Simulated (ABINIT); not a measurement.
Runs of ABINIT 10.8.3 (patched build) on InPd. Symmetry: Pm-3m, No. 221, cubic system. Conventional cell: a = 3.272 Å, b = 3.272 Å, c = 3.272 Å, α = 90.00°, β = 90.00°, γ = 90.00°. In (site symmetry m-3m) has 8 Pd at 2.83 Å as nearest neighbours. Pd (site symmetry m-3m) has 8 In at 2.83 Å as nearest neighbours. The cell comes from a database or a generator and needn't be the stable form of this composition.

```csv
task,level,potentials or basis,cell,k mesh,cutoff (eV),smearing,cutoff smearing ecutsm (Ha),fine-grid cutoff,cell freedom (optcell),optimiser (ionmov),force stop (Ha/bohr),gap on the mesh (eV),pressure (GPa)
single point,PBEsol,PseudoDojo NC SR PBEsol v0.4.1 standard,as given,6 × 6 × 6,1007,fermi-dirac 0.05 eV,-,-,-,-,-,none,(a)
single point,PBE,PseudoDojo NC SR PBE v0.4.1 standard,as given,6 × 6 × 6,952,fermi-dirac 0.05 eV,-,-,-,-,-,none,-
positron lifetime,PBEsol,JTH PAW PBE v2.0,cell relaxed at zero pressure by an earlier run,6 × 6 × 6,599,fermi-dirac 0.1 eV,0.5,1197.3 eV,-,-,-,none,0.0
relaxation of cell and atoms,PBEsol,JTH PAW PBE v2.0,relaxed,6 × 6 × 6,599,fermi-dirac 0.05 eV,0.5,1197.3 eV,2,2,2e-05,none,0.0
optical spectrum,PBEsol,PseudoDojo NC SR PBEsol v0.4.1 standard,as given,"12 × 12 × 12, shifted",1007,fermi-dirac 0.2 eV,-,-,-,-,-,-,-2.8
```

Alike in all rows: no spin polarisation.

Question: Fill in the values left out.

Answer: (a) -2.9.

Caveats: the PAW data sets were made with another functional, which shifts forces and pressure a little (some runs); the PAW basis is incomplete for the positron (some runs); the intraband (Drude) term is left out (some runs); spectra need much finer meshes, so this one isn't converged (some runs); independent-particle spectra lack excitons (some runs).

A k mesh can miss the band edges, and the runs leave out spin-orbit coupling on In, Pd.

A gap of «none» marks a metal or a gap under the smearing width.

Time and hardware: 5 timed runs behind this (inputs of 2 atoms) needed 20 s to 3.4 min of wall time each (median 32 s), on one thread of various Arm Neoverse and Intel Xeon processors. Of these: PBEsol single point, 20 s; PBE single point, 27 s; PBEsol cell relaxation, 2.3 min. Each time covers all that its run computed. The hosts were shared with other jobs.
